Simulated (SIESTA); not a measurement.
Crystal: AlRh.

```
Rh Al
1.0
     2.97732    0.00000    0.00000
     0.00000    2.97732    0.00000
     0.00000    0.00000    2.97732
Rh Al
1 1
Direct
  0.50000 0.50000 0.50000
  0.00000 0.00000 0.00000
```

The cell comes from a database or a generator and needn't be the stable form of this composition.

```yaml
Program: SIESTA 5.4.2
Task: single point
Functional: PBE
Potentials_or_basis: PseudoDojo 0.4 standard (PBE files)
Basis: DZP (energy shift 0.003 Ry; two zetas on semicore shells)
Grid_cutoff: 800 Ry
Energy_shift: 0.003 Ry
k_mesh: 9 × 9 × 9
Occupations: fermi-dirac, width 0.05 eV
Spin: no spin polarisation
```

On this cell: pressure 6.0 GPa; largest force zero by symmetry; band gap on the k mesh none (metal or under the smearing width).

The same run follows on a disturbed copy (atoms moved at random, drawn with an rms of 0.05 Å):

```
Rh Al
1.0
     2.97732    0.00000    0.00000
     0.00000    2.97732    0.00000
     0.00000    0.00000    2.97732
Rh Al
1 1
Direct
  0.52445 0.52278 0.51101
  0.99278 0.00639 0.00155
```

Problem. What does the disturbed cell give?

Solution. The energy (extrapolated to zero smearing) moves by +22.5 meV/atom; pressure 7.0 GPa; largest force 0.831 eV/Å; band gap on the k mesh none (metal or under the smearing width).

Forces in eV/Å, atoms in the order of the input:
```
Rh  -0.707 -0.373 -0.220
Al   0.708  0.374  0.219
```

Stress tensor (GPa, compression positive):
```
6.67 0.79 0.44
0.79 7.04 0.24
0.44 0.24 7.16
```

Caveats: the basis of atomic orbitals isn't converged, which shifts pressures, moduli and gaps.

Of two timed runs behind this (PBE single point; inputs of 2 atoms), the shorter took 1.9 min of wall time and the longer 2 min, on one thread of Arm Neoverse V2. Launch command of the longer: `siesta AlRh.fdf > AlRh.out 2>&1`. The hosts were shared with other jobs, which can slow a run.
